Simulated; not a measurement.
# NaBi under changes of volume

One of the cells (28.218 Å³/atom); the others are scaled copies at fixed shape and fractional positions:

```
Bi Na
1.0
     3.40520    0.00000    0.00000
     0.00000    3.40520    0.00000
     0.00000    0.00000    4.86714
Bi Na
1 1
Direct
  0.00000 0.00000 0.00000
  0.50000 0.50000 0.50000
```

The cell is a database's computed one.

* Program: an electronic-structure code
* Functional: PBE
* Potentials or basis: built-in PAW
* Cutoff: 420 eV (not typed: the program's choice for these potentials)
* k mesh: 8 × 8 × 6
* Occupations: fermi-dirac, width 0.05 eV
* Spin: no spin polarisation

| volume (Å³/atom) | energy over the lowest point (meV/atom) | pressure (GPa) |
| --- | --- | --- |
| 26.525 | 22.60 | 3.2 |
| 27.090 | 12.82 | 2.4 |
| 27.654 | 5.98 | 1.6 |
| 28.218 | 1.80 | 0.8 |
| 28.783 | 0.00 | 0.2 |
| 29.347 | 0.34 | -0.4 |
| 29.911 | ? | ? |

Question: What does the run at 29.911 Å³/atom give?

Answer: Energy over the lowest point 2.61 meV/atom; pressure -0.9 GPa.

Worked out: A Birch-Murnaghan fit of order 3 (a polynomial in V^(-2/3)) to the other rows has its minimum at 28.97 Å³/atom with B0 = V·E''(V) = 30 GPa and B' = 4.3 at fixed shape and positions, which overstates the stiffness. It gives 2.62 meV/atom at 29.911 Å³/atom, against the run's 2.61, and -dE/dV = -0.9 GPa, against -0.9.

Energies are extrapolated to zero smearing.

Cost: 7 timed runs behind this (PBE single point; inputs of 2 atoms) needed 2.1 to 3.8 s of wall time each (median 3.4 s), on one thread of Intel Xeon at 2.3 GHz. Launch command: `dft run input.yaml --threads 1 --pin off --max-ram 3584MiB --backend cpu --events-out ev --progress --plain --runs-dir out`. The hosts were shared, so the times are rough. The program was a development build.
